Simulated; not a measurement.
# How the vibrations of InP change with volume

All numbers below come from DFT PBEsol, scalar-relativistic, plane waves, PAW. Plane waves to 420 eV; Γ-centred k mesh 14×14×14; Fermi-Dirac smearing of 0.15 eV. No spin polarisation. Phonons by linear response, acoustic sum rule imposed.

Equilibrium structure at this level:
```
In P
1.0
     0.00000    2.73107    2.73107
     2.73107    0.00000    2.73107
     2.73107    2.73107    0.00000
In P
1 1
Cartesian
  0.0000 0.0000 0.0000
  2.7311 2.7311 2.7311
```

In a metal, frequencies depend on the k mesh and the smearing, soft modes most.

Cells at 0.98 and 1.02 times the equilibrium volume were relaxed in shape and atoms as far as symmetry leaves them free; γ = −d ln ν / d ln V, modes matched by rank.

Q: Give the optical frequencies at Γ (cm⁻¹) at the three volumes and the mode Grüneisen parameters.

A:
| 0.98 V | V | 1.02 V | γ | degeneracy |
| --- | --- | --- | --- | --- |
| 182 | 171 | 159 | 3.40 | 3 |

Q: What pressures hold the two strained cells, and what bulk modulus follows?

A: 1.78 GPa at 0.98 V and -1.58 GPa at 1.02 V, so B = −dP/d ln V ≈ 84 GPa.

This rock-salt form isn't the usual stable structure of the compound.

Time and hardware: 6 of the runs behind this took 2.8 to 35 s of wall time each (median 24 s), on one thread of Intel Xeon Platinum 8259CL (Skylake/Cascade Lake) or Intel Xeon Platinum 8488C (Sapphire Rapids). The hosts were shared, and the program was a development build.
